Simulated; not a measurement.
**LaSb: a single-point run**

The task is a single-point run on LaSb. The structure is shown as the input types it.

Program: an electronic-structure code. Level of theory: density functional or hybrid calculation with the settings of its input, plane waves (as first typed). These are calculated values, not measurements.

3 further runs of the same task are left out: 2 for a known fault of the program, 1 that didn't finish.

**What is known from experiment.**

Shubnikov–de Haas oscillations in single crystals grown from tin flux give the extremal areas of the Fermi surface. For the field along [001], the two lowest frequencies are 210.4 and 430.8 T at 1.8 K [1]. A second study, at 2.5 K, finds 212 T for the electron pocket at X and 430 T for the smaller hole pocket at Γ, the latter from a fit to the angle dependence [2]. The two sets agree to within 1%. A similar fit gives the larger hole pocket a minimum of 890 T, for the field along [011] [2]. Spin–orbit coupling splits the Sb 5p states at Γ by several tenths of an eV, so a calculation must include it before its hole pockets are compared with these frequencies.

Soft-x-ray photoemission at 40 K, on a Bridgman crystal cleaved along (100), places the bottom of the La 5d conduction band at X 0.25–0.3 eV below the Fermi level, and the nearly flat top Sb 5p band there at about 0.5 eV [3]. The source concludes that these bands do not cross. In normal-emission spectra presumed to be of LaSb, a valence band disperses from about 0.5 eV near Γ to about 2.5 eV midway between Γ and X, and returns towards 2 eV near X [3]. Raman spectra at 5 K show a broad peak near 18 meV, assigned to phonons because CeSb shows it too [4]. Since first-order Raman scattering is forbidden in ideal rock salt, this peak is better compared with a phonon density of states than with a zone-centre mode.

Sources

[1] "Presence of Exotic Electronic Surface States in LaBi and LaSb" (2016, arXiv:1607.04178)
[2] "Separation of Electron and Hole Dynamics in the Semimetal LaSb" (2017, arXiv:1708.05416)
[3] "Three-dimensional band structure of LaSb and CeSb:Absence of band inversion" (2017, arXiv:1707.05100)
[4] "Multipole polaron in the devil's staircase of CeSb" (2021, arXiv:2105.11772)

This is context; the session makes no direct comparison.

### 1 Starting point

It takes space group Fm-3m (No. 225, cubic). The conventional cell has a = 6.563 Å, b = 6.563 Å, c = 6.563 Å, α = 90.00°, β = 90.00°, γ = 90.00°. La (site symmetry m-3m) has 6 Sb at 3.28 Å as nearest neighbours. Around Sb (site symmetry m-3m) lie 6 La at 3.28 Å.

Structure file:

```
CELL_PARAMETERS angstrom
0.00000 3.28139 3.28139
3.28139 0.00000 3.28139
3.28139 3.28139 0.00000
ATOMIC_POSITIONS crystal
La 0.00000 0.00000 0.00000
Sb 0.50000 0.50000 0.50000
```

### 2 Running it

input.yaml

```yaml
crystal:
  lattice:
    - [0.0, 3.2813904529, 3.2813904529]
    - [3.2813904529, 0.0, 3.2813904529]
    - [3.2813904529, 3.2813904529, 0.0]
  atoms:
    - { symbol: La, position: [0.0, 0.0, 0.0] }
    - { symbol: Sb, position: [0.5, 0.5, 0.5] }
kpoints:
  mp_grid: { grid: [4, 4, 4] }
hamiltonian:
  xc: pbe
scf:
  occupations: { method: fermi_dirac, width: 0.02 }
  n_extra_bands: 4
  max_iter: 51
output:
  forces: true
  stress: true
  eigenvalues: true
basis:
  ecutrho_ratio: 1
```

Run with:

```console
$ dft run input.yaml --threads 4 --pin off --max-ram 3686MiB --backend cpu --events-out ev --progress --plain --runs-dir out
```

What happens when this is run?

The run converged and reported no error, with warnings (cutoff below recommended). Its log warns: «basis.ecutrho_ratio = 1 (ecutrho = 420 eV) is below the records' recommended 1680 eV»

Look at the input: basis.ecutrho_ratio is 1. The density cutoff must be at least four times the energy cutoff of the waves.

Run again and compare: delete basis.ecutrho_ratio (the default then holds).

Of two timed runs behind this (inputs of 2 atoms), the shorter took 1.5 s of wall time and the longer 1.8 s, on 4 threads (processor not recorded). Among them: PBE single point, 1.8 s. The program was a development build.
